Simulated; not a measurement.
# Notes on CdIn$_{2}$Te$_{4}$

```
CELL_PARAMETERS angstrom
0.00000 6.14982 0.00000
6.14982 0.00000 0.00000
3.07491 3.07491 -6.14536
ATOMIC_POSITIONS crystal
Cd 0.00000 0.00000 0.00000
In 0.50000 0.50000 0.00000
In 0.75000 0.25000 0.50000
Te 0.37000 0.39000 0.74000
Te 0.61000 0.11000 0.26000
Te 0.89000 0.87000 0.74000
Te 0.13000 0.63000 0.26000
```

Method: r2SCAN, no spin polarisation; PAW, plane waves to 500 eV, 5×5×5 Γ-centred mesh, fermi-dirac occupations (width 0.1 eV), atoms fixed.

(1) Is the cell too large or too small?

(2) Which element gives electrons and which takes them?

(3) What is the character of the valence top and the conduction bottom?

(4) Is it stable against the elements?

(5) Where is the largest force?

(6) Describe some of the short contacts.

(7) What is the band gap?

Origin: a database entry at a rescaled volume. Caveats: no spin-orbit coupling, which can shift this gap by tenths of an eV.

Answers

(1) The pressure is 6.7 GPa (compression positive), so with the atoms held at these fractions the cell would first expand; the forces are large, so a full relaxation may end otherwise.

(2) Bader charges in e: Cd +0.54, In +0.83, Te -0.55. In the mean In gives up most and Te takes most.

(3) Within 0.7 eV of the edges, the states project mainly on Te p (91 %) below the gap and on Te p (35 %) and In s (33 %) above it.

(4) -0.42 eV an atom against the elements' usual phases (free molecules for gases, crystals otherwise, with no correction for O₂ or N₂), so it is bound against them; other compounds may still compete. Relaxing would lower it.

(5) The largest is on Te7 (and as large on other atoms): 1.09 eV/Å, components (0.57, 0.66, -0.66). It makes 116° with the line to a nearest neighbour, Cd1 at 2.70 Å.

(6) Cd–Te at 2.70 Å: least valence density 0.40 e/Å³ and ELF 0.37 there. In–Te at 2.70 Å: least valence density 0.43 e/Å³ and ELF 0.40 there. These are pseudo-fields; inside the PAW spheres they differ from the all-electron ones.

(7) The gap is 1.74 eV, direct at the points sampled. A semilocal functional usually gives too small a gap.

Run time: the run behind this (7 atoms in its input) took 4.5 min on one thread (processor not recorded). The program was a development build.
